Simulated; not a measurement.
# MgTe: stress in a strained cell, part 2 of 2

MgTe is deformed so: zz strain of -3 %. What stress and forces result, by LAPW, PAW and all-electron datasets made for the crystal?

DFT PBE; a database cell (COD). «Crystal datasets» are all-electron PAW datasets made for this crystal. The steps go on from the part before.

## Step 5: Datasets made for this crystal

Contents of input.yaml:

```yaml
crystal:
  lattice:
    - [4.5400020208, 0.0, 0.0]
    - [-2.2700010104, 3.9317570832, 0.0]
    - [0.0, 0.0, 7.17315]
  atoms:
    - { symbol: Mg, position: [0.3333333333, 0.6666666667, 0.0] }
    - { symbol: Mg, position: [0.6666666667, 0.3333333333, 0.5] }
    - { symbol: Te, position: [0.3333333333, 0.6666666667, 0.37] }
    - { symbol: Te, position: [0.6666666667, 0.3333333333, 0.87] }
kpoints:
  mp_grid: { grid: [9, 9, 5] }
scf:
  occupations: { method: fermi_dirac, width: 0.03 }
hamiltonian:
  xc: pbe
  pseudopotentials: { kind: all_electron, datasets: crystal }
output:
  forces: true
  stress: true
  eigenvalues: true
  efg: { contact_densities: true }
```

Command:

```
> dft run input.yaml --threads 1 --pin off --max-ram 6144MiB --backend cpu --events-out ev --progress --plain --runs-dir out
```

What it wrote:

```text
hamiltonian.pseudopotentials.datasets: crystal makes datasets for this crystal and solves the spheres of its atoms anew in each pass: cutoff 220.0 eV, the density's 880.0 eV; for an error of 0.50 meV an atom under PBE, 2.0 meV for the cell; an energy difference from a run of another recipe may be off by several times the error for the cell, under r2SCAN by more, where some 0.1 meV an atom stays at smaller errors; Mg in spheres of 1.275 Å, 10 of its electrons in bands; Te in spheres of 1.376 Å, 16 of its electrons in bands
Te: output.efg is read without spin–orbit coupling, which moves field gradients at and beside such atoms by some per cent and up to a factor of two; PAW files take it under magnetization.noncollinear and magnetization.spin_orbit
Engine: dft
Pseudopotentials: kind: all_electron
Pseudopotential: Mg, paw, valence charge 10, recommended cutoff 220 eV (normal), Koelling and Harmon's equation, gaussian nucleus
Pseudopotential: Te, paw, valence charge 16, recommended cutoff 220 eV (normal), Koelling and Harmon's equation, gaussian nucleus
Functional definition: PBE
  parameter kappa = 0.804
  parameter beta = 0.06672455060314922
  exchange = pbe_x(kappa = kappa, mu = beta*pi^2/3)
  correlation = pbe_c(beta = beta)
Crystal: 4 atoms, lattice volume = 128.042 Å³
Basis set: ecut = 220 eV, 965 PW (Γ), exchange–correlation on 48×48×72 points (8 copies of the dense FFT grid, shifted against one another)
Bands: 32, of which v1, the nominal top of the filled ones, is band 26 counted from 1 (25 counted from 0)
Symmetry: 12 space group operations
Space group: P63mc (ITA 186), of the structure as read, at distance tolerance 5.0e-5 Å
k-points: 36 of 405 (time reversal used)
Non-local potential: Mg, projectors of the file, l = 0: 3, l = 1: 3
Non-local potential: Te, projectors of the file, l = 0: 1, l = 1: 1, l = 2: 2
PAW form: soft (Blöchl's): semilocal exchange-correlation on the pseudo side does not see the compensation charge
PAW one-centre angular grid: Mg, 110 points (default); XC on its mesh's 1989 points in the sphere
PAW one-centre angular grid: Te, 590 points (default); XC on its mesh's 1857 points in the sphere
Initial density: superposition of atomic densities (neutral atoms: chi_scale 0, normalization atom)
Initial wavefunctions: pseudopotential atomic-orbital guess
Functional: x = pbe(κ = 0.804, μ = 0.2195149727645171), c = pbe(β = 0.06672455060314922)
iter 1 solved again at ethr=2.81e-3 eV; its pass at ethr=1.00e-1 eV (dr2=1.46e0 eV) is discarded
SCF iter   1: F=—  HF=-380675.185131 eV  |F-HF|=—  |Δ(HF+E_count)|=         —  Δρ=2.53e-2  dr2=1.43e0  ethr=2.81e-3  ⟨swp⟩=4.1  Hψ=6364  notcnv=0
preconditioner: auto → Resta (q_TF=auto, 2.348 Å⁻¹)  ε∞=3.1  [insulator: Δε(μ)=2.929 eV  Ē_g=9.056 eV  σ=0.030 eV  W_gap=1.00  n_scr=22 (ndim 8)  ℏωp=13.1 eV  f_vac=0.037  D(μ)=0.00/eV (n_scr^D=0)  ε∞_Penn≈3.1]
SCF iter   2: F=—  HF=-380674.910047 eV  |F-HF|=—  |Δ(HF+E_count)|=   2.75e-1  Δρ=1.39e-2  dr2=3.72e-1  ethr=2.76e-3  ⟨swp⟩=3.1  Hψ=2588  notcnv=0
iter 3 solved again at ethr=3.98e-5 eV; its pass at ethr=7.15e-4 eV (dr2=2.07e-2 eV) is discarded
SCF iter   3: F=—  HF=-380674.884052 eV  |F-HF|=—  |Δ(HF+E_count)|=   2.60e-2  Δρ=3.80e-3  dr2=1.96e-2  ethr=3.98e-5  ⟨swp⟩=3.8  Hψ=6044  notcnv=0  defer=5
SCF iter   4: F=—  HF=-380674.890876 eV  |F-HF|=—  |Δ(HF+E_count)|=   6.82e-3  Δρ=1.74e-3  dr2=4.20e-3  ethr=3.77e-5  ⟨swp⟩=2.7  Hψ=2338  notcnv=0  defer=9
SCF iter   5: F=—  HF=-380674.894750 eV  |F-HF|=—  |Δ(HF+E_count)|=   3.87e-3  Δρ=2.44e-4  dr2=1.18e-4  ethr=8.08e-6  ⟨swp⟩=3.7  Hψ=2794  notcnv=0  defer=3
SCF iter   6: F=—  HF=-380674.895059 eV  |F-HF|=—  |Δ(HF+E_count)|=   3.09e-4  Δρ=9.47e-5  dr2=2.24e-5  ethr=2.27e-7  ⟨swp⟩=3.1  Hψ=3056  notcnv=0  defer=2
SCF iter   7: F=—  HF=-380674.895105 eV  |F-HF|=—  |Δ(HF+E_count)|=   4.52e-5  Δρ=3.35e-5  dr2=2.12e-6  ethr=4.31e-8  ⟨swp⟩=3.2  Hψ=2610  notcnv=0  defer=2
SCF iter   8: F=—  HF=-380674.895110 eV  |F-HF|=—  |Δ(HF+E_count)|=   5.40e-6  Δρ=1.38e-5  dr2=4.54e-7  ethr=4.07e-9  ⟨swp⟩=3.1  Hψ=2672  notcnv=0  defer=2
SCF iter   9: F=—  HF=-380674.895111 eV  |F-HF|=—  |Δ(HF+E_count)|=   8.43e-7  Δρ=4.60e-6  dr2=5.62e-8  ethr=8.73e-10  ⟨swp⟩=3.2  Hψ=2680  notcnv=0  defer=2
SCF iter  10: F=—  HF=-380674.895127 eV  |F-HF|=—  |Δ(HF+E_count)|=   1.62e-5  Δρ=6.32e-6  dr2=1.51e-8  ethr=1.08e-10  ⟨swp⟩=4.1  Hψ=3413  notcnv=0
SCF iter  11: F=—  HF=-380674.895127 eV  |F-HF|=—  |Δ(HF+E_count)|=   6.36e-8  Δρ=2.25e-5  dr2=8.23e-7  ethr=2.91e-11  ⟨swp⟩=4.1  Hψ=3837  notcnv=0
SCF iter  12: F=-380674.895127 eV  HF=-380674.895127 eV  |F-HF|=8.14e-8  |Δ(HF+E_count)|=   1.51e-7  Δρ=7.86e-6  dr2=9.90e-8  ethr=2.91e-11  ⟨swp⟩=4.1  Hψ=3395  notcnv=0
SCF 1 converged in 12 iterations: F = -380674.895126 eV  dr2 = 9.90e-8
  Residual-converged pass: ⟨swp⟩=4.0  Hψ=2731  notcnv=0  max |occ|·‖R‖ = 6.4e-6 eV (tolerance 6.7e-6 eV)  dr2=9.14e-8  dr2_onsite=9.83e-8  max |Δocc| = 0.0e0
SCF converged after 12 iterations
Free energy (F): -380674.895126 eV
Harris-Foulkes:  -380674.895125 eV  (|F-HF|=8.14e-8)
Internal energy: -380674.895126 eV  (E = F + TS)
E sigma→0 (E₀):  -380674.895126 eV
Past the cutoff: the bands carry plane waves up to 1.75 times it, of which those up to 1.5 times it add -0.000359 eV an atom, each by itself; the spheres take 0.000811 eV an atom off the energy for waves past 1.75 times it
By the cutoff:   a pressure is off by up to 0.009 GPa (1.2 times the spheres' own share and the shells' term, over an atom's volume, and 0.004 GPa: a bound that held against runs at twice the plane waves)
Past the cutoffs: a stress includes 0.0034 GPa for waves and charges beyond them, in addition to the slope of what the spheres take
In the spheres:  the bands' charges fall short by 4.1e-6 e at most (sound up to 1e-3)
Fermi energy:    7.204451 eV
--- Per-component energies (eV) ---
  The terms above E_closure are by the made datasets' own strengths, without shells solved beside the bands.
--- Forces (eV/Å), atoms counted from 1 ---
  atom   1  Mg     0.00000000    -0.00000000    -0.52716503
  atom   2  Mg     0.00000000    -0.00000000    -0.52716503
  atom   3  Te     0.00000000     0.00000000     0.52712183
  atom   4  Te     0.00000000     0.00000000     0.52712183
  max |Σ_I F_I| component: 8.64e-5 eV/Å
--- Stress (GPa, compression-positive) ---
        1.789326       0.000000       0.000000
        0.000000       1.789326       0.000000
        0.000000       0.000000       5.843016
  P = ⅓ Tr σ = 3.1406 GPa (31.406 kbar)
--- PAW observables at the nuclei: V_zz in 10²¹ V/m², potentials from the cell's mean, atoms counted from 1 ---
  atom   1  Mg V_zz =    -0.596682   η = 0.0000   by run symmetry: allowed
            electrostatic potential = -1099.946625 V   contact ρ = 7803.288164 e/Å³
  atom   2  Mg V_zz =    -0.596682   η = 0.0000   by run symmetry: allowed
            electrostatic potential = -1099.946625 V   contact ρ = 7803.288164 e/Å³
  atom   3  Te V_zz =    -2.001712   η = 0.0000   by run symmetry: allowed
            electrostatic potential = -8644.391709 V   contact ρ = 1468538.400501 e/Å³
  atom   4  Te V_zz =    -2.001712   η = 0.0000   by run symmetry: allowed
            electrostatic potential = -8644.391709 V   contact ρ = 1468538.400501 e/Å³
--- Band table (eV; the first three rows and the last of 36) ---
  k-point 0: bands = ["-69.1962", "-69.1962", "-35.9539", "-35.9539", "-35.9539", "-35.9539", "-35.9524", "-35.9522", "-29.3056", "-29.3051", "-29.2995", "-29.2995", "-29.2994", "-29.2994", "-29.2915", "-29.2915", "-29.2910", "-29.2910", "-4.5903", "-3.8497", "2.3407", "5.2351", "5.2351", "5.8139", "5.8148", "5.8148", "8.5400", "8.7980", "11.0860"]
  k-point 1: bands = ["-69.1962", "-69.1962", "-35.9539", "-35.9539", "-35.9539", "-35.9539", "-35.9523", "-35.9522", "-29.3055", "-29.3051", "-29.2995", "-29.2995", "-29.2994", "-29.2994", "-29.2915", "-29.2915", "-29.2911", "-29.2911", "-4.5310", "-3.9354", "2.5851", "5.2423", "5.2846", "5.2846", "5.7527", "5.7527", "8.9154", "9.0356", "11.0914"]
  k-point 2: bands = ["-69.1962", "-69.1962", "-35.9539", "-35.9539", "-35.9539", "-35.9539", "-35.9523", "-35.9523", "-29.3054", "-29.3052", "-29.2995", "-29.2995", "-29.2994", "-29.2994", "-29.2913", "-29.2913", "-29.2912", "-29.2912", "-4.3665", "-4.1411", "3.2562", "4.2115", "5.4195", "5.4195", "5.5977", "5.5977", "9.2258", "9.4767", "11.2100"]
  k-point 35: bands = ["-69.1962", "-69.1962", "-35.9540", "-35.9540", "-35.9540", "-35.9540", "-35.9522", "-35.9522", "-29.3050", "-29.3050", "-29.2997", "-29.2997", "-29.2995", "-29.2994", "-29.2912", "-29.2911", "-29.2911", "-29.2911", "-3.7635", "-3.7635", "2.7344", "2.7344", "3.6288", "3.9727", "5.1086", "5.1086", "10.0162", "10.0162", "10.5081"]
```

Run time: 21 s. Hardware: 1 thread of Intel Xeon 6975P-C (Granite Rapids), shared host; peak memory 0.76 GiB.

This run gives: pressure 3.14 GPa; gap on the k mesh 2.73 eV (an odd mesh misses the zone boundary); largest force 0.527 eV/Å; Vzz Mg1 -0.60 (η = 0.00), Te3 -2.00 (η = 0.00) (10²¹ V/m²).

## Step 6: Side by side

Stress (GPa, compression positive):

```csv
method,xx,yy,zz,yz,xz,xy
LAPW,1.79,1.79,5.84,0.00,0.00,0.00
PAW,1.79,1.79,5.84,0.00,0.00,0.00
crystal datasets,1.79,1.79,5.84,0.00,0.00,0.00
```

Forces (eV/Å):

```csv
atom,LAPW x,LAPW y,LAPW z,PAW x,PAW y,PAW z,crystal datasets x,crystal datasets y,crystal datasets z
Mg1,0.000,0.000,-0.527,0.000,0.000,-0.527,0.000,0.000,-0.527
Mg2,0.000,0.000,-0.527,0.000,0.000,-0.527,0.000,0.000,-0.527
Te3,0.000,0.000,0.527,0.000,0.000,0.527,0.000,0.000,0.527
Te4,0.000,0.000,0.527,0.000,0.000,0.527,0.000,0.000,0.527
```

```
          method  pressure (GPa)  gap on the k mesh (eV)  largest force (eV/Å)  Vzz Mg1 (10²¹ V/m²)  Vzz Te3 (10²¹ V/m²)  SCF cycles, all passes
            LAPW            3.14                    2.73                 0.527                    –                    –                       9
             PAW            3.14                    2.73                 0.527                -0.57                -2.03                       6
crystal datasets            3.14                    2.73                 0.527                -0.60                -2.00                      12
```

## Step 7: What came out

What follows sums up all 2 parts.

| quantity | value |
| --- | --- |
| pressure | LAPW 3.14, PAW 3.14, crystal datasets 3.14 GPa |
| largest shear or deviatoric stress (LAPW) | 2.70 GPa |

In words: The largest part of the stress beyond the pressure is 2.70 GPa in size, in the zz component; the atoms are carried along and not relaxed. No run of the undeformed cell stands beside it, so the pressure holds what the given cell had before the change. PAW: stress within 0.01 GPa of LAPW, forces within 1 meV/Å. Crystal datasets: stress within 0.01 GPa of LAPW, forces within 1 meV/Å. Spin-orbit coupling is left out, though the cell holds Te; in elements this heavy it can shift bands and gaps by tenths of an eV.

The gaps are Kohn-Sham values of a semilocal functional, not quasiparticle or optical gaps. Such gaps usually fall short of the measured ones; spin-orbit coupling, left out here, narrows gaps with Te, so the two errors partly cancel.
